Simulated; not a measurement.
# Al3Cu: how settings move the results

An exercise on one series of results from a longer session: the logs are not shown, and one member is left open.

Computed with an electronic-structure code (DFT r2SCAN, scalar-relativistic, plane waves, PAW for the base; runs at other levels say so in their headings and inputs, unless a step's input says otherwise).

1 further run of the same task is left out (set aside as unsound or not needed).

## The structure to begin with

Symmetry: P4/mmm, No. 123, tetragonal system. The conventional cell has a = 2.778 Å, b = 2.778 Å, c = 7.513 Å, α = 90.00°, β = 90.00°, γ = 90.00°. Al (site symmetry 4/mmm) is surrounded by 12 Al at 2.78 to 2.85 Å. Al (site symmetry 4mm) is surrounded by 4 Cu at 2.60 Å and 8 Al at 2.78 to 2.85 Å. Cu (site symmetry 4/mmm) is surrounded by 8 Al at 2.60 Å and 4 Cu at 2.78 Å.

As a file:

```cif
data_structure
_symmetry_space_group_name_H-M 'P 1'
_symmetry_Int_Tables_number 1
_cell_length_a 2.7784
_cell_length_b 2.7784
_cell_length_c 7.5134
_cell_angle_alpha 90.000
_cell_angle_beta 90.000
_cell_angle_gamma 90.000
_cell_volume 58.00
loop_
_atom_site_label
_atom_site_type_symbol
_atom_site_fract_x
_atom_site_fract_y
_atom_site_fract_z
_atom_site_occupancy
Al1 Al 0.00000 0.00000 0.50000 1
Al2 Al 0.50000 0.50000 0.22612 1
Al3 Al 0.50000 0.50000 0.77388 1
Cu1 Cu 0.00000 0.00000 0.00000 1
```

The structure comes from the Materials Project (structure only); it is used as listed.

## The base run, which the others are set against

input.yaml

```yaml
crystal:
  lattice:
    - [2.7784054294, 0.0, 0.0]
    - [0.0, 2.7784054294, 0.0]
    - [0.0, 0.0, 7.51340341]
  atoms:
    - { symbol: Al, position: [0.0, 0.0, 0.5] }
    - { symbol: Al, position: [0.5, 0.5, 0.22611551] }
    - { symbol: Al, position: [0.5, 0.5, 0.77388449] }
    - { symbol: Cu, position: [0.0, 0.0, 0.0] }
basis:
  ecutwfc: 500
kpoints:
  mp_grid: { grid: [16, 16, 6] }
hamiltonian:
  xc: r2scan
scf:
  occupations: { method: gaussian, width: 0.1 }
output:
  forces: true
  stress: true
  eigenvalues: true
  populations: true
  write_density: true
  write_potential: true
  elf: true
  volumetric_format: npy
```

It was run beforehand and gave: -2063.2062 eV/atom at zero smearing, pressure 0.49 GPa, largest force 0.154 eV/Å, no gap on the mesh, in 9 SCF cycles and 36 s.

The first run:

input.yaml

```yaml
crystal:
  lattice:
    - [2.7784054294, 0.0, 0.0]
    - [0.0, 2.7784054294, 0.0]
    - [0.0, 0.0, 7.51340341]
  atoms:
    - { symbol: Al, position: [0.0, 0.0, 0.5] }
    - { symbol: Al, position: [0.5, 0.5, 0.22611551] }
    - { symbol: Al, position: [0.5, 0.5, 0.77388449] }
    - { symbol: Cu, position: [0.0, 0.0, 0.0] }
basis:
  ecutwfc: 420
kpoints:
  mp_grid: { grid: [16, 16, 6] }
hamiltonian:
  xc: lda
scf:
  occupations: { method: gaussian, width: 0.1 }
output:
  forces: true
  stress: true
  eigenvalues: true
```

On the command line:

```
dft run input.yaml --threads 1 --pin off --max-ram 2560MiB --backend cpu --events-out ev --progress --plain --runs-dir out
```

Among the steps run: Functional: LDA; Functional: PBE; Functional: PBEsol; Functional set to HSE06.

One table of the session follows, with a row left open; its other results are not shown here.

```
functional  largest force (eV/Å)
    r2SCAN                 0.154
       LDA                 0.329
       PBE                     ?
    PBEsol                 0.222
     HSE06                 0.033
```

Q: Estimate the row for PBE from the others.

As computed: largest force (eV/Å): 0.079. In the column «largest force (eV/Å)» it lies between HSE06 (0.033) and r2SCAN (0.154).

To keep in mind: Warnings in the runs' records: stress exchange threshold loose, stress scf threshold loose, filled band counts differ across k points.

Wall time of the runs with 4 atoms in the input, where recorded: PBEsol single point, 10 s; PBE single point, 12 s; LDA single point, 13 s; HSE06 single point, 1.7 min; r2SCAN single point (3 runs), 36 s to 2.4 min each. They ran on one thread of Arm Neoverse V1. Each time covers all that its run computed. The hosts were shared with other jobs. The program was a development build.
